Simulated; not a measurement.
# TaInS$_{2}$: all-electron results

```yaml
crystal:
  lattice:
    - [3.31575, 0.00000, 0.00000]
    - [-1.65788, 2.87152, 0.00000]
    - [0.00000, 0.00000, 8.83041]
  atoms:
    - { symbol: Ta, position: [0.00000, 0.00000, 0.50000] }
    - { symbol: In, position: [0.66667, 0.33333, 0.00000] }
    - { symbol: S, position: [0.66667, 0.33333, 0.67589] }
    - { symbol: S, position: [0.66667, 0.33333, 0.32411] }
```

Atom numbers follow the list: Ta1, In2, S3, S4.

The cell is the one relaxed in the Materials Project (mp-22332), not relaxed further here; entries there can be hypothetical.

Spin–orbit coupling is left out, though it moves levels of the heavy atoms by tenths of an eV or more.

Levels of theory: DFT, r2SCAN, all-electron LAPW, scalar-relativistic; DFT, r2SCAN, PAW with the program's default frozen-core files, scalar-relativistic.

For LAPW: a Γ-centred 14×14×5 k mesh, Fermi–Dirac smearing of 0.05 eV, basis error target 1 meV/atom, no spin polarisation. PAW takes a cutoff of 500 eV at this cell (files made with PBE, cores remade for this functional). The runs share mesh, smearing and spin set-up. Values come from LAPW unless marked.

```
Largest force                            : 0.00084 Ha/bohr on S3
Stress xx, yy, zz (compression positive) : -0.31, -0.31, 0.06 GPa
Pressure at this cell                    : -1.9 kbar
Bader charges (from the PAW run)         : Ta1 +1.71, In2 +0.37, S3 -1.04 e
Band gap                                 : none: bands cross the Fermi level, a metal
Volume per atom                          : 141.8 bohr³
```

(1) Give the computed value. Löwdin charges (with 0.21 e of the cell spilling out of the atomic basis, so their sizes and signs hang on that basis).

(2) Give the computed value. Density of states at the Fermi level (0.2 eV bin).

Answers

(1) Ta1 0.48, In2 0.11, S3 -0.19 e.

(2) 1.16 states/eV per cell.

Of two timed runs behind this (inputs of 4 atoms), the shorter needed 82 s of wall time and the longer 4.1 min, on one thread (processor not recorded). The program was a development build.
